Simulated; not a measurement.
Ca2Si (Fm-3m) from a database structure (r2SCAN geometry), in the program:

```cif
data_structure
_symmetry_space_group_name_H-M 'Fm-3m'
_symmetry_Int_Tables_number 225
_cell_length_a 7.1594
_cell_length_b 7.1594
_cell_length_c 7.1594
_cell_angle_alpha 90.000
_cell_angle_beta 90.000
_cell_angle_gamma 90.000
_cell_volume 366.97
loop_
_atom_site_label
_atom_site_type_symbol
_atom_site_symmetry_multiplicity
_atom_site_Wyckoff_symbol
_atom_site_fract_x
_atom_site_fract_y
_atom_site_fract_z
_atom_site_occupancy
Ca1 Ca 8 c 0.25000 0.25000 0.75000 1
Si1 Si 4 a 0.00000 0.00000 0.00000 1
```

G0W0@r2SCAN with 679 empty bands, a screening cutoff of 220 eV and a 4×4×4 mesh (PAW, contour deformation) gives 1.176 eV over the mesh points, from an r2SCAN gap of 0.779 eV; it sums over 691 bands with 645 plane waves in the screening and a wave cutoff of 500 eV. The G0W0 figures hold for the stated bands, cutoff and mesh and aren't extrapolated. Spin-unpolarised throughout; all numbers are computed.

Question: Estimate the gap with mesh 6×6×6, empty bands 149, screening cutoff 80 eV.

Answer: 1.137 eV (-0.039 eV), from a Kohn-Sham gap of 0.783 eV.

Question: Estimate the gap with starting point PBE0.

Answer: 1.512 eV (+0.336 eV), from a Kohn-Sham gap of 1.674 eV.

The program warns that the k mesh is coarse for exact exchange in some of these runs, so their gaps aren't converged.

Cost: 3 timed runs behind this (inputs of 3 atoms) needed 16 to 41 s of wall time each, on one NVIDIA H100 GPU, with 2 threads of AMD EPYC 7R13 (Zen 3). The hosts were shared with other jobs. The program was a development build.
